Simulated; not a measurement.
# CrTe (P6_3/mmc): from the first guess to the electronic structure

Task: find the zero-pressure cell of CrTe (P6_3/mmc) and describe its electrons.

Computed with an electronic-structure code (DFT PBE, scalar-relativistic, plane waves, PAW, unless a step's input says otherwise).

Spin polarisation is switched off on purpose; where the compound carries moments, volume, stiffness and gap are then not the real material's.

**Measured values to compare with.**

From “Strong intrinsic room-temperature ferromagnetism in freestanding non-van der Waals ultrathin 2D crystals”, 2021, pmc:8478980, for a bulk crystal of CrTe: lattice constant a 3.997 Å; lattice constant c 6.222 Å.

How close the calculation comes is told below.

### Step 1. The structure to begin with

The structure is hexagonal, space group P6_3/mmc (No. 194). The conventional cell has a = 3.981 Å, b = 3.981 Å, c = 6.211 Å, α = 90.00°, β = 90.00°, γ = 120.00°. Cr (site symmetry -3m) is surrounded by 6 Te at 2.77 Å and 2 Cr at 3.11 Å. Around Te (site symmetry -6m2) lie 6 Cr at 2.77 Å.

Coordinates:

```cif
data_structure
_symmetry_space_group_name_H-M 'P 1'
_symmetry_Int_Tables_number 1
_cell_length_a 3.9810
_cell_length_b 3.9810
_cell_length_c 6.2110
_cell_angle_alpha 90.000
_cell_angle_beta 90.000
_cell_angle_gamma 120.000
_cell_volume 85.25
loop_
_atom_site_label
_atom_site_type_symbol
_atom_site_fract_x
_atom_site_fract_y
_atom_site_fract_z
_atom_site_occupancy
Cr1 Cr 0.00000 0.00000 0.00000 1
Cr2 Cr 0.00000 0.00000 0.50000 1
Te1 Te 0.33333 0.66667 0.25000 1
Te2 Te 0.66667 0.33333 0.75000 1
```

### Step 2. Relaxing cell and atoms

Contents of input.yaml:

```yaml
crystal:
  lattice:
    - [3.981, 0.0, 0.0]
    - [-1.9905, 3.4476471325, 0.0]
    - [0.0, 0.0, 6.211]
  atoms:
    - { symbol: Cr, position: [0.0, 0.0, 0.0] }
    - { symbol: Cr, position: [0.0, 0.0, 0.5] }
    - { symbol: Te, position: [0.3333333333, 0.6666666667, 0.25] }
    - { symbol: Te, position: [0.6666666667, 0.3333333333, 0.75] }
basis:
  ecutwfc: 420
  ecutrho_ratio: 4
kpoints:
  mp_grid: { grid: [10, 10, 6] }
hamiltonian:
  xc: pbe
scf:
  occupations: { method: gaussian, width: 0.05 }
output:
  forces: true
  stress: true
  eigenvalues: true
relax:
  f_tol: 0.01
  max_steps: 60
  cell: { stress_tol: 0.04 }
```

Run with:

```sh
$ dft run input.yaml --threads 1 --pin off --max-ram 2560MiB --backend cpu --events-out ev --progress --plain --runs-dir out
```

Standard output:

```text
Warning: RAYON_NUM_THREADS=1 ignored (pool sized by the plan → 1); use --threads N
Engine: dft, x86_64-unknown-linux-gnu
Pseudopotentials: kind: paw
Pseudopotential: Cr, paw, valence charge 14, recommended cutoff 420 eV (normal), Cr.paw
Pseudopotential: Te, paw, valence charge 16, recommended cutoff 420 eV (normal), Te.paw
Functional definition: PBE
  parameter kappa = 0.804
  parameter beta = 0.06672455060314922
  exchange = pbe_x(kappa = kappa, mu = beta*pi^2/3)
  correlation = pbe_c(beta = beta)
Crystal: 4 atoms, lattice volume = 85.246 Å³
Basis set: ecut = 420 eV, 1701 PW (Γ), exchange–correlation on 54×54×90 points (8 copies of the dense FFT grid, shifted against one another)
Bands: 36, of which v1, the nominal top of the filled ones, is band 30 counted from 1 (29 counted from 0)
Symmetry: 24 space group operations
Space group: P63/mmc (ITA 194), of the structure as read, at distance tolerance 4.4e-5 Å
k-points: 56 of 600
Non-local potential: Cr, projectors of the file, l = 0: 3, l = 1: 2, l = 2: 3, l = 3: 1
Non-local potential: Te, projectors of the file, l = 0: 2, l = 1: 2, l = 2: 2, l = 3: 2
PAW form: soft (Blöchl's): semilocal exchange-correlation on the pseudo side does not see the compensation charge
PAW one-centre angular grid: Cr, 590 points (default); XC on 64 Gauss nodes
PAW one-centre angular grid: Te, 590 points (default); XC on 64 Gauss nodes
Initial density: superposition of atomic densities (neutral atoms: chi_scale 0, normalization atom), corrected by the library's trained network
Initial wavefunctions: pseudopotential atomic-orbital guess
Functional: x = pbe(κ = 0.804, μ = 0.2195149727645171), c = pbe(β = 0.06672455060314922)
SCF iter   1: F=—  HF=-20713.294506 eV  |F-HF|=—  |Δ(HF+E_count)|=         —  Δρ=2.04e-3  dr2=9.15e-4  ethr=1.77e-3  ⟨swp⟩=6.0  Hψ=7664  notcnv=0
preconditioner: auto → Kerker (q_TF=auto, 2.573 Å⁻¹)  [metal: Δε(μ)=0.010 eV  Ē_g=5.075 eV  σ=0.050 eV  W_gap=0.12  n_scr=22 (ndim 8)  ℏωp=19.7 eV  f_vac=0.000  D(μ)=16.08/eV (n_scr^D=298)]
SCF iter   2: F=—  HF=-20713.296860 eV  |F-HF|=—  |Δ(HF+E_count)|=   2.35e-3  Δρ=1.15e-3  dr2=3.45e-4  ethr=1.52e-6  ⟨swp⟩=3.2  Hψ=4063  notcnv=0
SCF iter   3: F=—  HF=-20713.297821 eV  |F-HF|=—  |Δ(HF+E_count)|=   9.62e-4  Δρ=1.96e-4  dr2=2.24e-5  ethr=5.75e-7  ⟨swp⟩=2.0  Hψ=2615  notcnv=0
SCF iter   4: F=—  HF=-20713.297829 eV  |F-HF|=—  |Δ(HF+E_count)|=   7.95e-6  Δρ=9.48e-5  dr2=5.51e-6  ethr=3.73e-8  ⟨swp⟩=2.0  Hψ=2526  notcnv=0
SCF iter   5: F=—  HF=-20713.297831 eV  |F-HF|=—  |Δ(HF+E_count)|=   1.87e-6  Δρ=7.87e-5  dr2=2.87e-6  ethr=9.18e-9  ⟨swp⟩=2.3  Hψ=2988  notcnv=0
SCF iter   6: F=—  HF=-20713.297831 eV  |F-HF|=—  |Δ(HF+E_count)|=   2.04e-7  Δρ=2.53e-5  dr2=5.41e-7  ethr=4.79e-9  ⟨swp⟩=1.2  Hψ=2000  notcnv=0
SCF iter   7: F=-20713.297831 eV  HF=-20713.297831 eV  |F-HF|=1.55e-9  |Δ(HF+E_count)|=   7.59e-8  Δρ=8.90e-6  dr2=9.82e-8  ethr=1.67e-10  ⟨swp⟩=4.7  Hψ=8083  notcnv=0
SCF 1 converged in 7 iterations: F = -20713.297831 eV  dr2 = 9.82e-8
relax step   1: F+E_penalty+E_count = -20713.29783118 eV  Δ(F+E_penalty+E_count) = +0.000e0 eV  max|allowed force component| = 1.793e-17 eV/Å  Δτ_max = 0.0000 Å  P = -9.862 GPa  Ω = 85.246 Å³  (7 SCF iters, dr2 threshold 1.00e-7 eV, accepted)
Crystal: 4 atoms, lattice volume = 76.540 Å³
Basis set: ecut = 420 eV, 1519 PW (Γ), exchange–correlation on 54×54×90 points (8 copies of the dense FFT grid, shifted against one another)
Initial density: handed on by an earlier stage of this run
Initial wavefunctions: those handed on with the density
iter 1 solved again at ethr=8.08e-5 eV; its pass at ethr=3.10e-3 eV (dr2=4.85e-2 eV) is discarded
SCF iter   1: F=—  HF=-20713.677580 eV  |F-HF|=—  |Δ(HF+E_count)|=         —  Δρ=6.93e-3  dr2=4.90e-2  ethr=8.08e-5  ⟨swp⟩=2.0  Hψ=9611  notcnv=0
preconditioner: auto → Kerker (q_TF=auto, 2.620 Å⁻¹)  [metal: Δε(μ)=0.010 eV  Ē_g=5.541 eV  σ=0.050 eV  W_gap=0.11  n_scr=22 (ndim 8)  ℏωp=20.8 eV  f_vac=0.000  D(μ)=12.45/eV (n_scr^D=220)]
SCF iter   2: F=—  HF=-20713.671368 eV  |F-HF|=—  |Δ(HF+E_count)|=   6.21e-3  Δρ=4.19e-3  dr2=2.36e-2  ethr=8.08e-5  ⟨swp⟩=1.0  Hψ=2016  notcnv=0
SCF iter   3: F=—  HF=-20713.667646 eV  |F-HF|=—  |Δ(HF+E_count)|=   3.72e-3  Δρ=3.22e-3  dr2=4.00e-3  ethr=3.94e-5  ⟨swp⟩=2.0  Hψ=2376  notcnv=0
SCF iter   4: F=—  HF=-20713.666255 eV  |F-HF|=—  |Δ(HF+E_count)|=   1.39e-3  Δρ=5.19e-4  dr2=1.65e-4  ethr=6.66e-6  ⟨swp⟩=2.6  Hψ=3298  notcnv=0
SCF iter   5: F=—  HF=-20713.666310 eV  |F-HF|=—  |Δ(HF+E_count)|=   5.43e-5  Δρ=1.60e-4  dr2=3.04e-5  ethr=2.75e-7  ⟨swp⟩=2.0  Hψ=2594  notcnv=0
SCF iter   6: F=—  HF=-20713.666319 eV  |F-HF|=—  |Δ(HF+E_count)|=   9.64e-6  Δρ=7.12e-5  dr2=4.79e-6  ethr=5.07e-8  ⟨swp⟩=2.0  Hψ=2630  notcnv=0
SCF iter   7: F=—  HF=-20713.666320 eV  |F-HF|=—  |Δ(HF+E_count)|=   1.04e-6  Δρ=3.45e-5  dr2=1.00e-6  ethr=7.99e-9  ⟨swp⟩=2.0  Hψ=2799  notcnv=0
SCF iter   8: F=-20713.666320 eV  HF=-20713.666320 eV  |F-HF|=9.08e-9  |Δ(HF+E_count)|=   4.82e-9  Δρ=5.76e-6  dr2=3.68e-8  ethr=6.67e-10  ⟨swp⟩=5.0  Hψ=7343  notcnv=0
SCF 2 converged in 8 iterations: F = -20713.666320 eV  dr2 = 3.68e-8
relax step   2: F+E_penalty+E_count = -20713.66632029 eV  Δ(F+E_penalty+E_count) = -3.685e-1 eV  max|allowed force component| = 4.626e-18 eV/Å  Δτ_max = 0.0000 Å  P = -1.343 GPa  Ω = 76.540 Å³  energy of the carried Pulay correction = +2.004e-3 eV  (8 SCF iters, dr2 threshold 4.00e-7 eV, accepted)
Crystal: 4 atoms, lattice volume = 74.567 Å³
Basis set: ecut = 420 eV, 1459 PW (Γ), exchange–correlation on 54×54×90 points (8 copies of the dense FFT grid, shifted against one another)
iter 1 solved again at ethr=8.55e-5 eV; its pass at ethr=3.10e-3 eV (dr2=5.13e-2 eV) is discarded
SCF iter   1: F=—  HF=-20713.889549 eV  |F-HF|=—  |Δ(HF+E_count)|=         —  Δρ=1.29e-2  dr2=5.04e-2  ethr=8.55e-5  ⟨swp⟩=1.4  Hψ=9303  notcnv=0
preconditioner: auto → Kerker (q_TF=auto, 2.631 Å⁻¹)  [metal: Δε(μ)=0.010 eV  Ē_g=5.690 eV  σ=0.050 eV  W_gap=0.11  n_scr=22 (ndim 8)  ℏωp=21.1 eV  f_vac=0.000  D(μ)=8.30/eV (n_scr^D=110)]
SCF iter   2: F=—  HF=-20713.880393 eV  |F-HF|=—  |Δ(HF+E_count)|=   9.16e-3  Δρ=6.06e-3  dr2=1.72e-2  ethr=8.41e-5  ⟨swp⟩=2.0  Hψ=2284  notcnv=0
SCF iter   3: F=—  HF=-20713.878475 eV  |F-HF|=—  |Δ(HF+E_count)|=   1.92e-3  Δρ=3.07e-3  dr2=4.98e-3  ethr=2.86e-5  ⟨swp⟩=1.1  Hψ=2022  notcnv=0
SCF iter   4: F=—  HF=-20713.877575 eV  |F-HF|=—  |Δ(HF+E_count)|=   9.00e-4  Δρ=4.95e-4  dr2=2.69e-4  ethr=8.30e-6  ⟨swp⟩=2.1  Hψ=2419  notcnv=0
SCF iter   5: F=—  HF=-20713.877556 eV  |F-HF|=—  |Δ(HF+E_count)|=   1.94e-5  Δρ=2.09e-4  dr2=4.49e-5  ethr=4.49e-7  ⟨swp⟩=2.0  Hψ=2718  notcnv=0
SCF iter   6: F=—  HF=-20713.877557 eV  |F-HF|=—  |Δ(HF+E_count)|=   1.09e-6  Δρ=6.36e-5  dr2=3.43e-6  ethr=7.48e-8  ⟨swp⟩=2.0  Hψ=2409  notcnv=0
SCF iter   7: F=-20713.877559 eV  HF=-20713.877559 eV  |F-HF|=4.32e-8  |Δ(HF+E_count)|=   1.50e-6  Δρ=1.33e-5  dr2=1.78e-7  ethr=6.67e-10  ⟨swp⟩=3.2  Hψ=7834  notcnv=0
SCF 3 converged in 7 iterations: F = -20713.877559 eV  dr2 = 1.78e-7
relax step   3: F+E_penalty+E_count = -20713.87755865 eV  Δ(F+E_penalty+E_count) = -2.112e-1 eV  max|allowed force component| = 4.626e-18 eV/Å  Δτ_max = 0.0000 Å  P = +1.406 GPa  Ω = 74.567 Å³  energy of the carried Pulay correction = +2.463e-3 eV  (7 SCF iters, dr2 threshold 4.00e-7 eV, accepted)
[... from here on, the SCF cycles and remarks between the steps are left out ...]
relax step   4: F+E_penalty+E_count = -20714.20676055 eV  Δ(F+E_penalty+E_count) = -3.292e-1 eV  max|allowed force component| = 8.312e-18 eV/Å  Δτ_max = 0.0000 Å  P = +1.659 GPa  Ω = 73.994 Å³  energy of the carried Pulay correction = +2.574e-3 eV  (7 SCF iters, dr2 threshold 4.00e-7 eV, accepted)
relax step   5: F+E_penalty+E_count = -20714.45278810 eV  Δ(F+E_penalty+E_count) = -2.460e-1 eV  max|allowed force component| = 1.771e-18 eV/Å  Δτ_max = 0.0000 Å  P = +1.638 GPa  Ω = 73.734 Å³  energy of the carried Pulay correction = +2.606e-3 eV  (7 SCF iters, dr2 threshold 4.00e-7 eV, accepted)
relax step   6: F+E_penalty+E_count = -20714.49347990 eV  Δ(F+E_penalty+E_count) = -4.069e-2 eV  max|allowed force component| = 5.204e-18 eV/Å  Δτ_max = 0.0000 Å  P = +0.160 GPa  Ω = 74.667 Å³  energy of the carried Pulay correction = +2.357e-3 eV  (6 SCF iters, dr2 threshold 4.00e-7 eV, accepted)
relax step   7: F+E_penalty+E_count = -20714.49556170 eV  Δ(F+E_penalty+E_count) = -2.082e-3 eV  max|allowed force component| = 4.915e-18 eV/Å  Δτ_max = 0.0000 Å  P = +0.006 GPa  Ω = 74.783 Å³  energy of the carried Pulay correction = +2.325e-3 eV  (6 SCF iters, dr2 threshold 4.00e-7 eV, accepted)
relax step   8: F+E_penalty+E_count = -20714.49560842 eV  Δ(F+E_penalty+E_count) = -4.672e-5 eV  max|allowed force component| = 2.891e-18 eV/Å  Δτ_max = 0.0000 Å  P = +0.005 GPa  Ω = 74.787 Å³  energy of the carried Pulay correction = +2.323e-3 eV  (6 SCF iters, dr2 threshold 3.28e-8 eV, accepted)
relax step   9: F+E_penalty+E_count = -20714.49580337 eV  Δ(F+E_penalty+E_count) = -1.949e-4 eV  max|allowed force component| = 3.325e-18 eV/Å  Δτ_max = 0.0000 Å  P = +0.096 GPa  Ω = 74.787 Å³  stress off target by 1.41e-1 GPa  SCF on the basis re-selected at this cell (its energy is not comparable with the rows above)  (8 SCF iters)
relax step  10: F+E_penalty+E_count = -20714.49583074 eV  Δ(F+E_penalty+E_count) = -2.738e-5 eV  max|allowed force component| = 2.313e-18 eV/Å  Δτ_max = 0.0000 Å  P = -0.002 GPa  Ω = 74.854 Å³  energy of the carried Pulay correction = -2.134e-5 eV  (6 SCF iters, dr2 threshold 5.00e-8 eV, accepted)
iter 1 solved again at ethr=4.68e-8 eV; its pass at ethr=3.10e-3 eV (dr2=2.81e-5 eV) is discarded
SCF iter   1: F=—  HF=-20714.495854 eV  |F-HF|=—  |Δ(HF+E_count)|=         —  Δρ=1.59e-6  dr2=1.17e-9  ethr=4.68e-8  ⟨swp⟩=3.6  Hψ=12486  notcnv=0
eigensolver tolerance schedule: the retry pair's looser diagonalisation over-reported the residual by 23997.56 of it (diagonalisation noise at 0.57 of the residual, at the tolerance the schedule requests for it); recorded, not acted on — ethr = c·dr2/N_el stays at c = 1.0e-1
preconditioner: auto → Kerker (q_TF=auto, 2.630 Å⁻¹)  [metal: Δε(μ)=0.011 eV  Ē_g=5.721 eV  σ=0.050 eV  W_gap=0.12  n_scr=22 (ndim 8)  ℏωp=21.0 eV  f_vac=0.004  D(μ)=6.60/eV (n_scr^D=84)]
SCF iter   2: F=—  HF=-20714.495850 eV  |F-HF|=—  |Δ(HF+E_count)|=   4.08e-6  Δρ=8.55e-7  dr2=3.35e-10  ethr=1.95e-12  ⟨swp⟩=3.7  Hψ=5165  notcnv=0
SCF iter   3: F=—  HF=-20714.495850 eV  |F-HF|=—  |Δ(HF+E_count)|=  3.49e-10  Δρ=3.56e-7  dr2=9.48e-11  ethr=1.00e-12  ⟨swp⟩=2.0  Hψ=3062  notcnv=0
SCF iter   4: F=—  HF=-20714.495850 eV  |F-HF|=—  |Δ(HF+E_count)|=  3.64e-12  Δρ=2.18e-7  dr2=4.72e-11  ethr=1.00e-12  ⟨swp⟩=1.0  Hψ=2016  notcnv=0
iter 5 did not close the SCF: its close was put off for the readings that it lacked (scf_convergence_deferred on its scf_iter line)
SCF iter   5: F=-20714.495850 eV  HF=-20714.495850 eV  |F-HF|=3.64e-12  |Δ(HF+E_count)|=  1.46e-11  Δρ=9.44e-8  dr2=5.38e-12  ethr=1.00e-12  ⟨swp⟩=1.0  Hψ=2016  notcnv=0
iter 6 did not close the SCF: its close was put off for the readings that it lacked (scf_convergence_deferred on its scf_iter line)
SCF iter   6: F=-20714.495850 eV  HF=-20714.495850 eV  |F-HF|=7.28e-12  |Δ(HF+E_count)|=  1.09e-11  Δρ=5.31e-8  dr2=9.47e-13  ethr=1.00e-12  ⟨swp⟩=1.0  Hψ=2016  notcnv=0
iter 7 did not close the SCF: its close was put off for the readings that it lacked (scf_convergence_deferred on its scf_iter line)
SCF iter   7: F=-20714.495850 eV  HF=-20714.495850 eV  |F-HF|=7.28e-12  |Δ(HF+E_count)|=  7.28e-12  Δρ=1.44e-8  dr2=1.56e-13  ethr=1.00e-12  ⟨swp⟩=1.0  Hψ=2016  notcnv=0
iter 8 did not close the SCF: its close was put off for the readings that it lacked (scf_convergence_deferred on its scf_iter line)
SCF iter   8: F=-20714.495850 eV  HF=-20714.495850 eV  |F-HF|=0.00e0  |Δ(HF+E_count)|=    0.00e0  Δρ=4.79e-9  dr2=1.65e-14  ethr=1.00e-12  ⟨swp⟩=1.0  Hψ=2016  notcnv=0
SCF iter   9: F=-20714.495850 eV  HF=-20714.495850 eV  |F-HF|=7.28e-12  |Δ(HF+E_count)|=  7.28e-12  Δρ=1.54e-9  dr2=1.77e-15  ethr=1.00e-12  ⟨swp⟩=2.1  Hψ=5951  notcnv=0
SCF 11 converged in 9 iterations: F = -20714.495850 eV  dr2 = 1.77e-15
relax step  11: F+E_penalty+E_count = -20714.49584983 eV  Δ(F+E_penalty+E_count) = -1.909e-5 eV  max|allowed force component| = 2.313e-18 eV/Å  Δτ_max = 0.0000 Å  P = -0.002 GPa  Ω = 74.854 Å³  stress off target by 9.26e-3 GPa  SCF on the basis re-selected at this cell (its energy is not comparable with the rows above)  (9 SCF iters)
basis re-selected at this cell: Δ(F+E_penalty+E_count) = -1.909e-5 eV, ΔP = +0.000 GPa vs the last step (what re-selecting the basis moved, of the pressure what is left beyond the Pulay correction that the steps carried, after the strain that the cell walked since its last selection, with what the two solves' SCF thresholds leave and, on support functions, any second-order correction that the steps lacked; it is no measure of the basis error at this ecutwfc). This SCF's stress stands 9.26e-3 GPa from its target on what of the cell is left free (relax.cell.stress_tol is 4.00e-2 GPa) and its largest allowed force component is 2.31e-18 eV/Å (relax.f_tol is 1.00e-2 eV/Å): within both
SCF converged after 9 iterations
Free energy (F): -20714.495850 eV
Harris-Foulkes:  -20714.495850 eV  (|F-HF|=7.28e-12)
Internal energy: -20714.487599 eV  (E = F + TS)
E sigma→0 (E₀):  -20714.491724 eV
Entropy (-TS):   -0.008251 eV (-2.063 meV/atom)
Fermi energy:    15.255199 eV
--- Per-component energies (eV) ---
  E_band       = -744.089294
  E_kinetic    = 1054.761003
  E_local      = -4878.449133  (includes V_loc(G=0)·N_el)
  E_nonlocal   = -457.258591
  E_hartree    = 2675.963037
  E_xc         = -529.015060
  E_vxc        = -566.450832  (∫ρ·V_xc dr)
  E_paw        = -11720.917461  (= ΣΔE_a)
  E_vpaw       = -1248.618207  (= ΣTr[D̂ρ^β])
  E_aug_tail   = 0.000391  (compensation charges beyond the density's cutoff)
  E_ewald      = -6859.571786
  E_smearing   = -0.008251  (= −TS)
  E_closure    = 0.000000  (closes the sum)
  Σ components = -20714.495850   (vs F -20714.495850, Δ=0.00e0)
--- Forces (eV/Å), atoms counted from 1 ---
  atom   1  Cr     0.00000000    -0.00000000    -0.00000000
  atom   2  Cr    -0.00000000     0.00000000     0.00000000
  atom   3  Te     0.00000000     0.00000000    -0.00000000
  atom   4  Te    -0.00000000    -0.00000000     0.00000000
  max |Σ_I F_I| component: 2.10e-30 eV/Å
--- Stress (GPa, compression-positive) ---
        0.001850       0.000000      -0.000000
       -0.000000       0.001850      -0.000000
       -0.000000      -0.000000      -0.009263
  P = ⅓ Tr σ = -0.0019 GPa (-0.019 kbar)
--- Band table (eV; the first three rows and the last of 56) ---
  k-point 0: bands = ["-56.2754", "-56.1680", "-28.1142", "-27.6058", "-27.6058", "-27.5164", "-27.5164", "-27.3893", "-22.3985", "-22.3985", "-22.3878", "-22.3794", "-22.3682", "-22.3682", "-22.3585", "-22.3585", "-22.3516", "-22.3516", "1.0300", "4.7362", "9.0396", "10.4011", "10.4011", "12.5589", "13.3397", "13.3397", "13.7968", "13.7968", "14.7948", "14.7948", "16.4311", "16.4784", "16.4784", "16.7753", "18.0303", "18.0969"]
  k-point 1: bands = ["-56.2682", "-56.1752", "-28.0670", "-27.5998", "-27.5998", "-27.5224", "-27.5224", "-27.4394", "-22.3968", "-22.3968", "-22.3871", "-22.3799", "-22.3714", "-22.3714", "-22.3569", "-22.3569", "-22.3517", "-22.3517", "1.1850", "4.2540", "9.6403", "10.5372", "10.5372", "12.7765", "13.2362", "13.2362", "13.4656", "13.4656", "15.0806", "15.0806", "15.6974", "16.4928", "16.4928", "16.5251", "18.0508", "18.0508"]
  k-point 2: bands = ["-56.2487", "-56.1950", "-27.9372", "-27.5836", "-27.5836", "-27.5749", "-27.5389", "-27.5389", "-22.3922", "-22.3922", "-22.3855", "-22.3813", "-22.3780", "-22.3780", "-22.3546", "-22.3546", "-22.3521", "-22.3521", "1.6414", "3.3002", "10.9353", "10.9353", "10.9358", "12.3664", "12.3664", "13.2178", "13.8257", "13.8257", "14.4864", "14.9128", "14.9128", "15.7530", "16.8985", "16.8985", "17.8738", "17.8738"]
  k-point 55: bands = ["-56.2218", "-56.2218", "-27.7575", "-27.7575", "-27.5630", "-27.5630", "-27.5612", "-27.5612", "-22.3896", "-22.3896", "-22.3854", "-22.3854", "-22.3761", "-22.3761", "-22.3557", "-22.3557", "-22.3542", "-22.3542", "3.2645", "3.2645", "8.9131", "8.9131", "10.1588", "10.1588", "12.9511", "12.9511", "14.5298", "14.5298", "14.7560", "14.7560", "15.4134", "15.4134", "15.7190", "15.7190", "18.7346", "18.7346"]
--- Relaxed structure (9 steps of the walk, 9 accepted, 2 SCFs on fresh bases) ---
  F+E_penalty+E_count = -20714.49584983 eV   max|allowed force component| = 2.313e-18 eV/Å   (the final SCF, on the basis selected at the relaxed cell)
  cell:  # Å, volume = 74.8538 Å³
    - [4.217141955643106, 9.472684972688403e-33, -4.645607955954467e-34]
    - [-2.108570977821553, 3.652152064952118, -1.0091084253499292e-17]
    - [-7.247895256038757e-34, -1.8179274702439258e-17, 4.860114488882754]
  atoms:
    - { symbol: Cr, position: [6.821036373164134e-35, 6.073554484552922e-35, -1.5635405995158895e-35] }
    - { symbol: Cr, position: [0.0, 0.0, 0.5] }
    - { symbol: Te, position: [0.33333333333333337, 0.6666666666666669, 0.25] }
    - { symbol: Te, position: [0.6666666666666666, 0.3333333333333333, 0.7500000000000001] }
```

Wall time 99 s (1 thread of Intel Xeon Platinum 8375C at 2.90GHz (Ice Lake), shared host); peak memory 0.51 GiB.

The steps of the relaxation:

| step | energy from step 1 (meV/atom) | largest force component (eV/Å) | pressure (GPa) | volume (Å³/atom) |
| --- | --- | --- | --- | --- |
| 1 | 0.0 | 0.000 | -9.86 | 21.312 |
| 2 | -92.1 | 0.000 | -1.34 | 19.135 |
| 3 | -144.9 | 0.000 | 1.41 | 18.642 |
| 4 | -227.2 | 0.000 | 1.66 | 18.499 |
| 5 | -288.7 | 0.000 | 1.64 | 18.433 |
| 6 | -298.9 | 0.000 | 0.16 | 18.667 |
| 7 | -299.4 | 0.000 | 0.01 | 18.696 |
| 8 | -299.4 | 0.000 | 0.00 | 18.697 |
| 9 | -299.5 | 0.000 | 0.10 | 18.697 |
| 10 | -299.5 | 0.000 | 0.00 | 18.713 |
| 11 | -299.5 | 0.000 | 0.00 | 18.713 |

Step 1 is the start. Step 9 repeats a cell on a basis chosen anew, so the energy can jump there without a move. Step 11 repeats the geometry before it on a plane-wave basis chosen anew for the final cell, which leaves the energy as it was.

In short: volume 18.713 Å³/atom, pressure 0.00 GPa, no gap.

(Continued in part 2 of 2.)
